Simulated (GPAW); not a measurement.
The system is MgO2.

```
CELL_PARAMETERS angstrom
1.60476 0.92651 3.49398
-1.60476 0.92651 3.49398
0.00000 -1.85302 3.49398
ATOMIC_POSITIONS crystal
Mg 0.00000 0.00000 0.00000
O 0.57121 0.57121 0.57121
O 0.42879 0.42879 0.42879
```

The cell comes from a database or a generator and needn't be the stable form of this composition.

| Quantity | Value |
| --- | --- |
| Program | GPAW 26.7.0 |
| Task | relaxation of cell and atoms |
| Functional | PBEsol |
| Dispersion | D3 |
| Potentials or basis | PAW data sets generated in the run's folder for this functional |
| Cutoff | 800 eV |
| Basis | pw |
| k mesh | 7 × 7 × 7 |
| Occupations | fermi-dirac, width 0.05 eV |
| Spin | no spin polarisation |

At the start: pressure -5.9 GPa; volume 10.39 Å³/atom.

**Question.** How do energy, volume and symmetry change on relaxing?

**Answer.** Over 11 steps the energy falls by 8.5 meV/atom and the volume is 9.93 Å³/atom (-4.5 %); space group R-3m (No. 166, to 0.05 Å).

Step by step:
| step | energy change (eV) | largest force (eV/Å) | pressure (GPa) | volume (Å³) |
| --- | --- | --- | --- | --- |
| 1 | 0.0000 | 0.3144 | -5.93 | 31.17 |
| 2 | -0.0075 | 0.0502 | -4.98 | 31.00 |
| 3 | -0.0169 | 0.3181 | -2.65 | 30.52 |
| 4 | -0.0218 | 0.3042 | -1.14 | 30.16 |
| 5 | -0.0247 | 0.0715 | 0.17 | 29.81 |
| 6 | -0.0249 | 0.0051 | 0.08 | 29.81 |
| 7 | -0.0250 | 0.0417 | -0.03 | 29.82 |
| 8 | -0.0252 | 0.0656 | -0.13 | 29.82 |
| 9 | -0.0253 | 0.0572 | -0.14 | 29.80 |
| 10 | -0.0254 | 0.0229 | -0.07 | 29.78 |
| 11 | -0.0254 | 0.0030 | -0.01 | 29.78 |

Final structure:
```xyz
3
Lattice="1.5773 0.9107 3.4550 -1.5773 0.9107 3.4550 0.0000 -1.8213 3.4550" Properties=species:S:1:pos:R:3 pbc="T T T"
Mg    0.0000    0.0000    0.0000
O     0.0000    0.0000    5.9161
O     0.0000    0.0000    4.4490
```

Caveat: the real-space grid changes only in steps as the cell moves.

The PBEsol+D3 cell relaxation behind this (3 atoms in its input) took 6 min (wall time) on one thread of Arm Neoverse V1. The host was shared with other jobs.
